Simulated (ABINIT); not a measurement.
**AlAs: band structure with WC**

The system is AlAs.

```
CELL_PARAMETERS angstrom
0.00000 2.83040 2.83040
2.83040 0.00000 2.83040
2.83040 2.83040 0.00000
ATOMIC_POSITIONS crystal
As 0.75000 0.75000 0.75000
Al 0.00000 0.00000 0.00000
```

```yaml
Program: ABINIT 10.8.3 (patched build)
Task: band structure
Functional: WC
Potentials_or_basis: JTH PAW PBE v2.0 sp
Cutoff: 544 eV
k_mesh: 8 × 8 × 8
Occupations: fermi-dirac, width 0.05 eV
Spin: no spin polarisation
Fine-grid_cutoff: 1088.46 eV
Exchange_and_correlation_inside_the_PAW_spheres: full angular mesh (pawxcdev 0, this build's default; the released program takes 1)
```

```yaml
Pressure: 0.8 GPa
Band_gap_on_the_k_mesh: 1.31 eV, indirect (least direct gap 1.94 eV)
Band_gap_along_the_path: 1.31 eV, indirect (least direct gap 1.94 eV)
Valence_electrons_inside_the_program's_atomic_spheres: As 2.81; Al 0.74
```

Levels at the corners of the path, in eV from the valence-band top:
```
point  band 1  band 2  band 3  band 4  band 5  band 6  band 7  band 8
    Γ  -11.90    0.00    0.00    0.00    1.94    4.29    4.29    4.29
    X   -9.94   -5.44   -2.18   -2.18    1.31    2.22   10.32   10.32
    W   -9.90   -5.10   -3.21   -2.87    4.24    5.65    5.68    6.02
    K   -9.97   -5.19   -3.46   -1.81    2.14    4.93    8.19    8.30
    Γ  -11.90    0.00    0.00    0.00    1.94    4.29    4.29    4.29
    L  -10.48   -5.61   -0.83   -0.83    2.07    4.66    4.66    7.60
    U   -9.97   -5.19   -3.46   -1.81    2.14    4.93    8.19    8.30
    W   -9.90   -5.10   -3.21   -2.87    4.24    5.65    5.68    6.02
    L  -10.48   -5.61   -0.83   -0.83    2.07    4.66    4.66    7.60
    K   -9.97   -5.19   -3.46   -1.81    2.14    4.93    8.19    8.30
```

Wall time 35 s on 1 thread of Arm Neoverse V1, on a shared host, peak memory 0.13 GiB.

Caveat: the PAW data sets were made with another functional, which shifts forces and pressure a little; this set keeps more shells in the core, which shifts pressures and gaps.
